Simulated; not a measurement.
ZnF2: the effect of functional

Crystal: ZnF2.

```
Zn F
1.0
     4.70480    0.00000    0.00000
     0.00000    4.70480    0.00000
     0.00000    0.00000    3.13380
Zn F
2 4
Direct
  0.50000 0.50000 0.50000
  0.00000 0.00000 0.00000
  0.80240 0.19760 0.50000
  0.69760 0.69760 0.00000
  0.19760 0.80240 0.50000
  0.30240 0.30240 0.00000
```

Alike in all runs:

- Program: an electronic-structure code
- Task: band structure
- Potentials or basis: all-electron LAPW, scalar-relativistic
- Cutoff: 390 eV (chosen from the basis error)
- Basis error allowed: 0.002 eV/atom
- k mesh: 6 × 6 × 9
- Occupations: fermi-dirac, width 0.05 eV
- Spin: no spin polarisation

| functional | gap on the mesh (eV) | pressure (GPa) | largest force (eV/Å) |
| --- | --- | --- | --- |
| PBEsol | 3.43 | 0.1 | 0.07 |
| LDA | ? | ? | ? |
| r2SCAN | 4.28 | -0.5 | 0.05 |
| PBE | 3.58 | 5.8 | 0.02 |

Problem. What does the run with functional LDA give?

Solution. gap on the mesh 3.35 eV; pressure -5.8 GPa; largest force 0.11 eV/Å.

Wall time of the runs with 6 atoms in the input: LDA band structure, 29 s; PBEsol band structure, 30 s; PBE band structure, 30 s; r2SCAN band structure, 34 s. They ran on 4 threads of Arm Neoverse V1. This isn't a like-for-like benchmark. The hosts were shared, and the program was a development build.
